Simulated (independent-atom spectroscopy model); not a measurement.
## Mo₅As₄: calculated X-ray and electron spectroscopy data

Density 8.479 g/cm³ (from a DFT-relaxed cell); formula mass 779 g/mol; mass fractions Mo 61.6 %, As 38.4 %.

**X-ray fluorescence.** Simulated primary fluorescence of a thick homogeneous sample (Sherman equation, xraylib cascade cross sections); no secondary enhancement or detector response. Only a fixed set of main lines is modelled (Kα, Kβ; from Sc Lℓ, Lη, Lα, Lβ1-4,6,15, Lγ1-3; from Gd Mα and Mβ, which are rough), and Siegbahn partners within 80 eV are merged at their weighted mean. Lines under 1 keV or 0.3 % are left out.

Conditions: 15 keV photons, incidence 45°, take-off 45° from the surface.

```
energy (keV)  assignment  relative intensity  depth (μm)
      10.532    As Kα1,2               100.0         7.3
      11.724    As Kβ1,3                16.8         8.3
      11.864      As Kβ2                0.63         8.5
```

The depth is the 1/e sampling depth of each line in this geometry.

**Electron mean free paths.** Computed with TPP-2M (inelastic) and free-atom Dirac partial waves (elastic, transport); the effective attenuation length for overlayers is L = λ(1 − 0.738 ω) with albedo ω = λ/(λ + λ_tr). The TPP-2M gap parameter is set to 0, which shortens the paths if the solid is an insulator. Both formulas are extrapolated above 2 keV.

TPP-2M valence count per formula unit: 50; free-electron plasmon energy 21.2 eV.

```csv
energy (eV),inelastic λ (nm),elastic (nm),transport (nm),albedo,attenuation length (nm)
100,0.485,0.226,0.784,0.382,0.348
200,0.628,0.329,0.971,0.393,0.446
244,0.698,0.364,1.09,0.391,0.496
300,0.786,0.405,1.22,0.392,0.559
500,1.09,0.526,1.86,0.369,0.794
700,1.38,0.624,2.63,0.344,1.03
1270,2.15,0.855,5.34,0.287,1.69
8000,9.48,2.61,73.9,0.114,8.69
```

**Electron-excited X-ray lines.** Calculated thin-foil intensities (RBEB ionisation, xraylib yields and rates) for an ideal detector. Only a fixed set of main lines is modelled (Kα, Kβ; from Sc Lℓ, Lη, Lα, Lβ1-4,6,15, Lγ1-3; from Gd Mα and Mβ, which are rough), and Siegbahn partners within 80 eV are merged at their weighted mean. Lines under 0.5 % are left out.

Conditions: 200 keV beam, spectrum up to 20 keV.

Peaks as energy (keV) (assignment, relative intensity): 1.120 (As Lℓ, 3.4), 1.155 (As Lη, 1.3), 1.282 (As Lα1,2, 72.1), 1.317 (As Lβ1, 30.5), 1.384 (As Lβ3,4, 4.3), 2.016 (Mo Lℓ, 3.8), 2.120 (Mo Lη, 1.1), 2.293 (Mo Lα1,2, 100.0), 2.395 (Mo Lβ1, 36.0), 2.458 (Mo Lβ6, 0.65), 2.467 (Mo Lβ3,4, 8.0), 2.518 (Mo Lβ2,15, 3.4), 2.623 (Mo Lγ1, 1.2), 2.831 (Mo Lγ2,3, 1.2), 10.532 (As Kα1,2, 59.1), 11.724 (As Kβ1,3, 8.6), 17.374 (Mo Kα2, 15.1), 17.479 (Mo Kα1, 28.8), 19.601 (Mo Kβ1,3, 7.4), 19.965 (Mo Kβ2, 1.1).

**Photoelectron survey.** Simulated survey. Each area is atoms × Dirac-Hartree-Slater cross section × dipole angular factor (unpolarised light) × TPP-2M mean free path, with flat transmission and tabulated elemental binding energies, so there are no chemical shifts. The TPP-2M gap parameter is set to 0, which shortens the paths if the solid is an insulator. Listed are full shells bound by more than 14 eV, with kinetic energy above 150 eV and area above 1 % of the strongest (a doublet is listed only if both partners pass the cuts on binding and kinetic energy, and then whole if its stronger partner passes 1 %); Auger lines and the 2s levels of N, O and F are left out, and shallow levels are bands in real solids.

Conditions: photon energy 1253.6 eV, 45° between source and analyser.

```
binding energy (eV)  assignment  relative intensity
               35.5    Mo 4p3/2                13.8
               37.6    Mo 4p1/2                 7.1
               41.7       As 3d                31.7
               63.2       Mo 4s                 6.4
              141.2    As 3p3/2                33.9
              146.2    As 3p1/2                17.5
              204.7       As 3s                14.1
              227.9    Mo 3d5/2               100.0
              231.1    Mo 3d3/2                68.4
              394.0    Mo 3p3/2                74.1
              411.6    Mo 3p1/2                36.9
              506.3       Mo 3s                24.1
```
